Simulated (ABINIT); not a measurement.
The system is SiRu.

```
CELL_PARAMETERS angstrom
2.91612 0.00000 0.00000
0.00000 2.91612 0.00000
0.00000 0.00000 2.91612
ATOMIC_POSITIONS crystal
Ru 0.00000 0.00000 0.00000
Si 0.50000 0.50000 0.50000
```

The cell comes from a database or a generator and needn't be the stable form of this composition.

Base run:

| Item | Value |
| --- | --- |
| Program | ABINIT 10.8.3 (patched build) |
| Functional | AM05 |
| Potentials or basis | JTH PAW PBE v2.0 |
| Cutoff | 490 eV |
| k mesh | 9 × 9 × 9 |
| Occupations | fermi-dirac, width 0.05 eV |
| Spin | no spin polarisation |

Its results: band gap on the k mesh none (metal or under the smearing width); pressure -3.1 GPa.

**Question.** After a change of settings the same cell gave: band gap on the k mesh none (metal or under the smearing width); pressure 9.0 GPa. Which change was it?
A. functional from AM05 to PBE
B. functional from AM05 to PW91
C. functional from AM05 to RPBE
D. functional from AM05 to PBEsol

**Answer.** C.

RPBE binds less tightly than AM05, so the same cell stands under more pressure.

Caveats: the PAW data sets were made with another functional, which shifts forces and pressure a little.

Timing: 11 timed runs behind this (inputs of 2 atoms) needed 22 s to 2.2 min of wall time each (median 39 s), on one thread of Arm Neoverse V1. For example: PBE single point, 27 s; RPBE single point, 27 s; AM05 single point, 38 s; PBEsol single point, 40 s; PW91 single point, 59 s. This isn't a like-for-like benchmark. The hosts were shared, so the times are rough.
